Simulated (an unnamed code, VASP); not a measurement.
**One calculation of Li2O, two programs**

The input INCAR:

```
SYSTEM = Li2O
ALGO = Fast
EDIFF = 1E-7
ENCUT = 520
GGA = PE
ISIF = 2
ISMEAR = 0
LASPH = .TRUE.
LCHARG = .TRUE.
LELF = .TRUE.
LREAL = .FALSE.
LVHAR = .TRUE.
LWAVE = .FALSE.
NBANDS = 13
NELM = 80
PREC = Accurate
SIGMA = 0.05
```

KPOINTS

```
k-points
0
G
  8 8 8
  0 0 0
```

Contents of POSCAR:

```
Li2O
1.0
    0.0000000000      2.3129114561      2.3129114561
    2.3129114561      0.0000000000      2.3129114561
    2.3129114561      2.3129114561      0.0000000000
Li O
2 1
Direct
    0.2212483589      0.2557503282      0.2442496718
    0.7212483589      0.7557503282      0.7442496718
    0.0249436076     -0.0049887215      0.0049887215
```

Input for the unnamed code:

```yaml
crystal:
  lattice:
    - [0.0, 2.3129114561, 2.3129114561]
    - [2.3129114561, 0.0, 2.3129114561]
    - [2.3129114561, 2.3129114561, 0.0]
  atoms:
    - { symbol: Li, position: [0.2212483589, 0.2557503282, 0.2442496718] }
    - { symbol: Li, position: [0.7212483589, 0.7557503282, 0.7442496718] }
    - { symbol: O, position: [0.0249436076, -0.0049887215, 0.0049887215] }
basis:
  ecutwfc: 520.0
kpoints:
  mp_grid: { grid: [8, 8, 8] }
hamiltonian:
  xc: pbe
scf:
  occupations: { method: gaussian, width: 0.05 }
output:
  forces: true
  stress: true
  eigenvalues: true
```

Change from the starting cell: mode 5 frozen in at -0.080 Å and mode 6 at -0.053 Å (largest displacements).

Alike in both runs: task single point; functional PBE; k mesh 8 × 8 × 8; occupations gaussian, width 0.05 eV; no spin polarisation.

|  | VASP | unnamed code |
| --- | --- | --- |
| version | VASP 6.6.1 | unnamed code |
| potentials or method | VASP PAW PBE potentials, release 64 (Li_sv, O) | scalar-relativistic, plane waves, PAW |
| plane-wave cutoff (eV) | 520 | 520 |
| valence electrons in the cell | 12 | 12 |

```tsv
	VASP	unnamed code	unnamed code less VASP
gap on the k mesh at the Fermi level (eV)	4.90	4.92	+0.020
least direct gap on the mesh (eV)	5.19	5.18	-0.010
rms of the force components (eV/Å)	0.402	0.385	-0.0173
```

Atom by atom the forces differ by 0.017 eV/Å (rms over components).

 A k mesh can miss the band edges.

Time and hardware:

- unnamed code: 3.4 s of wall time on 1 thread of an Arm Neoverse V2, started by `dft run input.yaml --threads 1 --pin off --max-ram 2048MiB --backend cpu --events-out ev --progress --plain --runs-dir out`.

Each time is that of a single run on a shared host, so it is rough. A time includes anything else that the run computed. The unnamed code was a development build. These times show the scale of the cost.
